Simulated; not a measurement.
**CsHgF3: the band gap up the ladder of functionals**

The task here is to estimate one member of a computed series from the others.

Code: an electronic-structure code. PAW datasets, plane waves. No spin polarisation and no zero-point or thermal motion.

### The structure to begin with

The cell was relaxed beforehand with r2SCAN.

Space group Pm-3m (No. 221), cubic; conventional cell a = 4.585 Å, 19.28 Å³ an atom. Cs has 12 F at 3.24 Å; Hg has 6 F at 2.29 Å; F has 2 Hg at 2.29 Å and 4 Cs at 3.24 Å.

The structure in full:

```
CELL_PARAMETERS angstrom
4.58537 0.00000 0.00000
0.00000 4.58537 0.00000
0.00000 0.00000 4.58537
ATOMIC_POSITIONS crystal
Cs 0.00000 0.00000 0.00000
Hg 0.50000 0.50000 0.50000
F 0.00000 0.50000 0.50000
F 0.50000 0.00000 0.50000
F 0.50000 0.50000 0.00000
```

Set-up of the first run:

Contents of input.yaml:

```yaml
crystal:
  lattice:
    - [4.5853707267, 0.0, 0.0]
    - [0.0, 4.5853707267, 0.0]
    - [0.0, 0.0, 4.5853707267]
  atoms:
    - { symbol: Cs, position: [0.0, 0.0, 0.0] }
    - { symbol: Hg, position: [0.5, 0.5, 0.5] }
    - { symbol: F, position: [0.0, 0.5, 0.5] }
    - { symbol: F, position: [0.5, 0.0, 0.5] }
    - { symbol: F, position: [0.5, 0.5, 0.0] }
kpoints:
  mp_grid: { grid: [6, 6, 6] }
  band_path:
    path:
      - [[0.0, 0.0, 0.0], [8.830554220817e-51, 0.5, 7.000269840723e-36], [0.5, 0.5, -7.612793451787e-35], [0.0, 0.0, 0.0], [0.5, 0.5, 0.5], [8.830554220817e-51, 0.5, 7.000269840723e-36]]
      - [[0.5, 0.5, 0.5], [0.5, 0.5, -7.612793451787e-35]]
    npoints: 10
hamiltonian:
  xc: pbe
scf:
  occupations: { method: fermi_dirac, width: 0.02 }
  n_extra_bands: 5
output:
  forces: true
  stress: true
  eigenvalues: true
```

On the command line:

```bash
$ dft run input.yaml --threads 2 --pin off --max-ram 18432MiB --backend cpu --events-out ev --progress --plain --runs-dir out
```

Steps of the session up to this table: PBE bands along the symmetry lines; r2SCAN; Single point with HSE06; PBE+SOC; PBE0; Single point with LDA; Single point with DDH-PBE0; r2SCAN0 at the same geometry.

One table of the session follows, with a row left open; its other results are not shown here.

```
   level  gap (eV)
     PBE      0.67
  r2SCAN      1.23
   HSE06      2.43
 PBE+SOC         ?
    PBE0      3.17
     LDA      0.44
DDH-PBE0      3.80
 r2SCAN0      3.59
```

Estimate the missing values for PBE+SOC.

As computed: gap (eV): 0.56. In the column «gap (eV)» it lies between LDA (0.44) and PBE (0.67).

Meshes: PBE 6×6×6, r2SCAN 6×6×6, HSE06 4×4×4, PBE+SOC 6×6×6, PBE0 4×4×4, LDA 6×6×6, DDH-PBE0 4×4×4, r2SCAN0 4×4×4

LDA gives the least gap, 0.44 eV, and DDH-PBE0 the largest, 3.80 eV. PBE reaches 28 % of the HSE06 value, and r2SCAN 50 %. PBE0 lies 0.74 eV above HSE06, which differs from it by screening the long-range exchange.

Caveats from the session: Warnings in the runs' records: stress exchange threshold loose, stress scf threshold loose.

Wall-clock times with 5 atoms in the input, where recorded: LDA single point, 1.4 s; PBE band structure, 2.3 s; r2SCAN single point, 3.3 s. They ran on 2 threads (processor not recorded). The times give a sense of scale, and aren't a controlled comparison. The program was a development build.
